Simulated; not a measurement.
Relaxation of NbRu

All numbers below come from an electronic-structure code, DFT r2SCAN, scalar-relativistic, plane waves, PAW. Run with 500 eV cutoff, 16×16×16 k-mesh, Gaussian smearing of 0.10 eV, no spin polarisation.

What was changed: biaxial strain in the a-b plane, c and atoms relaxed: +2.0 %.

Command:

```bash
dft run input.yaml --threads 1 --pin off --max-ram 2560MiB --backend cpu --events-out ev --progress --plain --runs-dir out
```

Input:

```yaml
crystal:
  lattice:
    - [3.2218567686, 0.0, 0.0]
    - [0.0, 3.2218567686, 0.0]
    - [0.0, 0.0, 3.1207789092]
  atoms:
    - { symbol: Nb, position: [0.0, 0.0, 0.0] }
    - { symbol: Ru, position: [0.5, 0.5, 0.5] }
basis:
  ecutwfc: 500
kpoints:
  mp_grid: { grid: [16, 16, 16] }
hamiltonian:
  xc: r2scan
scf:
  occupations: { method: gaussian, width: 0.1 }
output:
  forces: true
  stress: true
  eigenvalues: true
relax:
  adjacent_minimum: "off"
  f_tol: 0.008
  max_steps: 40
  cell: { stress_tol: 0.015, fix: [a, b, gamma] }
```

F is the free energy. Steps run on the plane waves of an earlier cell, but the last one, and at times one on the way, on a freshly chosen basis, so a repeated geometry can differ a little in energy. The held parts of the cell keep their stress, so P needn't end at zero.

Steps:

| step | F − F(1) (eV) | largest force component (eV/Å) | V (Å³/atom) | P (GPa) |
| --- | --- | --- | --- | --- |
| 1 | 0.0000 | 0.000 | 16.197 | -6.32 |
| 2 | -0.0080 | 0.000 | 15.411 | 6.02 |
| 3 | -0.0232 | 0.000 | 15.811 | -0.69 |
| 4 | -0.0238 | 0.000 | 15.758 | 0.15 |
| 5 | -0.0238 | 0.000 | 15.748 | 0.30 |
| 6 | -0.0233 | 0.000 | 15.748 | 0.29 |
| 7 | -0.0233 | 0.000 | 15.747 | 0.31 |
| 8 | -0.0233 | 0.000 | 15.747 | 0.31 |

Relaxed structure:

```cif
data_structure
_symmetry_space_group_name_H-M 'P 1'
_symmetry_Int_Tables_number 1
_cell_length_a 3.2219
_cell_length_b 3.2219
_cell_length_c 3.0339
_cell_angle_alpha 90.000
_cell_angle_beta 90.000
_cell_angle_gamma 90.000
_cell_volume 31.49
loop_
_atom_site_label
_atom_site_type_symbol
_atom_site_fract_x
_atom_site_fract_y
_atom_site_fract_z
_atom_site_occupancy
Nb1 Nb 0.00000 0.00000 0.00000 1
Ru1 Ru 0.50000 0.50000 0.50000 1
```

The structure is tetragonal, space group P4/mmm (No. 123). Conventional cell: a = 3.222 Å, b = 3.222 Å, c = 3.034 Å, α = 90.00°, β = 90.00°, γ = 90.00°. Nb (site symmetry 4/mmm) is surrounded by 8 Ru at 2.74 Å and 2 Nb at 3.03 Å. Ru (site symmetry 4/mmm) has 8 Nb at 2.74 Å and 2 Ru at 3.03 Å as nearest neighbours.

The run converged. It took 3.5 min on 1 thread of Arm Neoverse V2 (shared host), peak memory 0.6 GiB.